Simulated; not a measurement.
**NiCl₂, single point**

System: NiCl₂, the coordinates of a database entry, unrelaxed (space group C2/m, primitive cell doubled); the cell holds 6 atoms. Forces or pressure are large there, so the entry is far from the computed equilibrium and may be faulty or of a sample under other conditions. Source: COD entry 5910127; the sample's temperature and pressure aren't taken into account, and it need not be the stable phase.

Computed with DFT, PBE, PAW, plane waves, scalar-relativistic.

Input:

```yaml
crystal:
  lattice:
    - [6.08072356, -3.54352883, 0.0]
    - [3.04036178, 1.77176442, 0.0]
    - [-2.03642156, 0.0, 5.78185684]
  atoms:
    - { symbol: Ni, position: [0.0, 0.0, 0.0], spin: 2.0 }
    - { symbol: Ni, position: [0.5, 0.0, 0.0], spin: -2.0 }
    - { symbol: Cl, position: [0.125, 0.25, 0.75] }
    - { symbol: Cl, position: [0.625, 0.25, 0.75] }
    - { symbol: Cl, position: [0.375, 0.75, 0.25] }
    - { symbol: Cl, position: [0.875, 0.75, 0.25] }
magnetization:
  spin_polarized: true
hamiltonian:
  xc: pbe
  pseudopotentials: { kind: paw }
basis:
  ecutwfc: 420
kpoints:
  mp_grid: { grid: [4, 7, 4] }
scf:
  occupations: { method: fermi_dirac, width: 0.1 }
  lower_state_search: "off"
output:
  forces: true
  stress: true
```

What the program printed (shortened):

```
Pseudopotentials: kind: paw
Pseudopotential: Ni, paw, valence charge 18, recommended cutoff 420 eV (normal), Ni.paw
Pseudopotential: Cl, paw, valence charge 7, recommended cutoff 420 eV (normal), Cl.paw
Functional definition: PBE
Crystal: 6 atoms, lattice volume = 124.583 Å³
Basis set: ecut = 420 eV, 2445 PW (Γ), exchange–correlation on 96×48×90 points (8 copies of the dense FFT grid, shifted against one another)
Bands: 41, of which v1, the nominal top of the filled ones, is band 32 counted from 1 (31 counted from 0)
Symmetry: 2 space group operations
Space group: P-1 (ITA 2), of the structure as read, at distance tolerance 5.0e-5 Å
Magnetic group: BNS 2.7 (UNI 7), of the structure as read, at distance tolerance 5.0e-5 Å
k-points: 58 of 112
Non-local potential: Ni, projectors of the file, l = 0: 3, l = 1: 2, l = 2: 3, l = 3: 1
Non-local potential: Cl, projectors of the file, l = 0: 2, l = 1: 2, l = 2: 2
Initial density: superposition of atomic densities (chi_scale 0.1, normalization cell, long waves kept (reshape's long-wave potential 0.27 eV rms))
Starting moments: Σ|m| = 4 μB on 2 of 6 sites
Starting magnetic order: antiferromagnet; a translation exchanges its spin sublattices: spin-degenerate at every k-point
Initial wavefunctions: pseudopotential atomic-orbital guess
Functional: x = pbe(κ = 0.804, μ = 0.2195149727645171), c = pbe(β = 0.06672455060314922)
spin-down is spin-up translated by (0.5, 0, 0): one eigenproblem is solved per k-point and the antiferromagnetic symmetry of the starting moments is kept exactly by this SCF (crystal.symmetry.spin_inversion_symmetry: false solves both channels; [...]
SCF iter   1: F=—  HF=-16024.020275 eV  |F-HF|=—  |Δ(HF+E_count)|=         —  Δρ=2.03e-1 (↑2.03e-1 ↓2.03e-1)  dr2=1.43e2  dr2_m=1.47e1  M=0.000 μB ∫|m|=0.373 μB  β_m=0.30  ethr=3.10e-3  ⟨swp⟩=6.6  Hψ=9467  notcnv=0  defer=52
preconditioner: auto → Kerker (q_TF=auto, 2.442 Å⁻¹)  [metal: Δε(μ)=0.010 eV  Ē_g=11.934 eV  σ=0.100 eV  W_gap=0.03  n_scr=32 (ndim 8)  ℏωp=23.0 eV  f_vac=0.046  D(μ)=9.69/eV (n_scr^D=118)]
spin=Collinear: Kerker preconditioning applied to the charge; magnetization (m = ρ↑ − ρ↓) channel mixes plain (no charge-response kernel on spin).
SCF iter   2: F=—  HF=-16002.623902 eV  |F-HF|=—  |Δ(HF+E_count)|=    2.14e1  Δρ=5.18e-2 (↑5.18e-2 ↓5.18e-2)  dr2=5.44e0  dr2_m=1.61e0  M=0.000 μB ∫|m|=3.324 μB  β_m=0.30  ethr=3.10e-3  ⟨swp⟩=4.0  Hψ=6678  notcnv=0  defer=135
Mixer restart at iter 2: flushing history
preconditioner: auto → Resta (q_TF=auto, 2.442 Å⁻¹)  ε∞=6.1  [insulator: Δε(μ)=0.322 eV  Ē_g=10.247 eV  σ=0.100 eV  W_gap=0.60  n_scr=32 (ndim 8)  ℏωp=23.0 eV  f_vac=0.032  D(μ)=1.54/eV (n_scr^D=6)  ε∞_Penn≈6.1]
spin=Collinear: Resta preconditioning applied to the charge; magnetization (m = ρ↑ − ρ↓) channel mixes plain (no charge-response kernel on spin).
spin-set hold released at iteration 2 (the charge has settled, or the pull on large starting moments outlasts its swing): the magnetisation degrees of freedom join the quasi-Newton model from the next iteration; the mixer history was flushed
SCF iter   3: F=—  HF=-16001.098333 eV  |F-HF|=—  |Δ(HF+E_count)|=    1.53e0  Δρ=3.52e-2 (↑3.52e-2 ↓3.52e-2)  dr2=3.92e0  dr2_m=9.68e-1  M=0.000 μB ∫|m|=3.279 μB  β_m=0.48  ethr=3.10e-3  ⟨swp⟩=2.3  Hψ=4985  notcnv=0  defer=136
SCF iter   4: F=—  HF=-16001.235860 eV  |F-HF|=—  |Δ(HF+E_count)|=   1.38e-1  Δρ=4.36e-2 (↑4.36e-2 ↓4.36e-2)  dr2=4.44e0  dr2_m=4.21e-1  M=0.000 μB ∫|m|=3.805 μB  β_m=0.37  ethr=3.10e-3  ⟨swp⟩=3.0  Hψ=3994  notcnv=0  defer=136
SCF iter   5: F=—  HF=-16000.699941 eV  |F-HF|=—  |Δ(HF+E_count)|=   5.36e-1  Δρ=1.68e-2 (↑1.68e-2 ↓1.68e-2)  dr2=4.89e-1  dr2_m=1.45e-1  M=0.000 μB ∫|m|=3.710 μB  β_m=0.69  ethr=3.10e-3  ⟨swp⟩=2.1  Hψ=4194  notcnv=0  defer=136
SCF iter   6: F=—  HF=-16000.833053 eV  |F-HF|=—  |Δ(HF+E_count)|=   1.33e-1  Δρ=1.42e-2 (↑1.42e-2 ↓1.42e-2)  dr2=4.94e-1  dr2_m=1.16e-1  M=0.000 μB ∫|m|=3.651 μB  β_m=0.59  ethr=7.65e-4  ⟨swp⟩=3.0  Hψ=4009  notcnv=0  defer=136
SCF iter   7: F=—  HF=-16000.792625 eV  |F-HF|=—  |Δ(HF+E_count)|=   4.04e-2  Δρ=6.36e-3 (↑6.36e-3 ↓6.36e-3)  dr2=1.01e-1  dr2_m=2.39e-2  M=0.000 μB ∫|m|=3.689 μB  β_m=0.79  ethr=7.65e-4  ⟨swp⟩=1.9  Hψ=2876  notcnv=0  defer=136
SCF iter   8: F=—  HF=-16000.784825 eV  |F-HF|=—  |Δ(HF+E_count)|=   7.80e-3  Δρ=1.45e-3 (↑1.45e-3 ↓1.45e-3)  dr2=6.31e-3  dr2_m=1.00e-3  M=0.000 μB ∫|m|=3.709 μB  β_m=0.90  ethr=1.57e-4  ⟨swp⟩=1.1  Hψ=2326  notcnv=0  defer=136
SCF iter   9: F=—  HF=-16000.784852 eV  |F-HF|=—  |Δ(HF+E_count)|=   2.72e-5  Δρ=6.73e-5 (↑6.73e-5 ↓6.73e-5)  dr2=2.41e-5  dr2_m=1.17e-6  M=0.000 μB ∫|m|=3.716 μB  β_m=0.95  ethr=9.86e-6  ⟨swp⟩=2.0  Hψ=2954  notcnv=0  defer=136
SCF iter  10: F=—  HF=-16000.784917 eV  |F-HF|=—  |Δ(HF+E_count)|=   6.50e-5  Δρ=1.74e-5 (↑1.74e-5 ↓1.74e-5)  dr2=1.56e-6  dr2_m=2.29e-8  M=0.000 μB ∫|m|=3.716 μB  β_m=0.97  ethr=3.77e-8  ⟨swp⟩=2.0  Hψ=3609  notcnv=0  defer=136
SCF iter  11: F=-16000.784922 eV  HF=-16000.784922 eV  |F-HF|=3.26e-7  |Δ(HF+E_count)|=   4.77e-6  Δρ=4.53e-6 (↑4.53e-6 ↓4.53e-6)  dr2=9.23e-8  dr2_m=6.53e-9  M=0.000 μB ∫|m|=3.716 μB  ethr=1.56e-10  ⟨swp⟩=3.0  Hψ=8899  notcnv=0
SCF 1 converged in 11 iterations: F = -16000.784922 eV  dr2 = 9.23e-8
  greatest PAW one-centre occupation: 1.002 electrons in one spin orbital (limit 2), on the Ni atom at site 1 (counted from 0), in its partial waves of l = 1
SCF converged after 11 iterations
Magnetization: 0.0000 μB (32.0000 up, 32.0000 down)
Absolute magnetization: 3.7095 μB (∫|ρ↑−ρ↓|, with the PAW one-centre terms)
Spin contamination: 1.9848 ħ² per cell (⟨S²⟩ above its minimum at these occupations)
Per-site moments (μB) at R_I (Å): [(1.5043, 1.0277), (-1.5043, 1.0277), (0.0680, 1.0277), (-0.0680, 1.0277), (-0.0680, 1.0277), (0.0680, 1.0277)]
Free energy (F): -16000.784922 eV
Harris-Foulkes:  -16000.784922 eV  (|F-HF|=3.26e-7)
Internal energy: -16000.780940 eV  (E = F + TS)
E sigma→0 (E₀):  -16000.782931 eV
Entropy (-TS):   -0.003982 eV (-0.664 meV/atom)
Fermi energy:    5.265112 eV
--- Per-component energies (eV) ---
  E_band       = -1066.035767
  E_kinetic    = 1190.597385
  E_local      = -12208.207968  (includes V_loc(G=0)·N_el)
  E_nonlocal   = 1401.283636
  E_hartree    = 5149.062159
  E_xc         = -588.859858
  E_vxc        = -694.375989  (∫ρ·V_xc dr)
  E_paw        = -5906.059780  (= ΣΔE_a)
  E_vpaw       = -1053.453444  (= ΣTr[D̂ρ^β])
  E_aug_tail   = 0.001364  (compensation charges beyond the density's cutoff)
  E_ewald      = -5038.597878
  E_smearing   = -0.003982  (= −TS)
  E_closure    = 0.000000  (closes the sum)
  Σ components = -16000.784922   (vs F -16000.784922, Δ=0.00e0)
--- Forces (eV/Å), atoms counted from 1 ---
  atom   1  Ni     0.00000000     0.00000000     0.00000000
  atom   2  Ni     0.00000000     0.00000000     0.00000000
  atom   3  Cl    -0.00674136     0.00341493     1.14361779
  atom   4  Cl    -0.00674136     0.00341493     1.14361779
  atom   5  Cl     0.00674136    -0.00341493    -1.14361779
  atom   6  Cl     0.00674136    -0.00341493    -1.14361779
  max |Σ_I F_I| component: 8.67e-19 eV/Å
--- Stress (GPa, compression-positive) ---
       -3.451824       0.020949       0.087753
        0.020950      -3.981558      -0.030230
        0.087768      -0.030238      -5.627203
  P = ⅓ Tr σ = -4.3535 GPa (-43.535 kbar)
```

Among 13 converged runs of this cell from various starts and settings, this end is 5.1 meV/atom above the lowest found (ferromagnetic, site moments Ni1 1.51, Ni2 1.51, Cl3 0.21, Cl4 0.21, Cl5 0.21, Cl6 0.21 μB, total 4.00 μB per cell, a gap of 1.10 eV on the k-mesh).

The log names the space group P-1, not the crystal's C2/m, as the starting moments make like atoms unequal.

A semilocal functional without U tends to delocalise d and f electrons, and can give a metal where the real compound is an insulator. Gaps of semilocal functionals run low against measured ones.

The run took 13 s on 2 threads of Arm Neoverse V2 (shared host), peak memory 0.63 GiB.
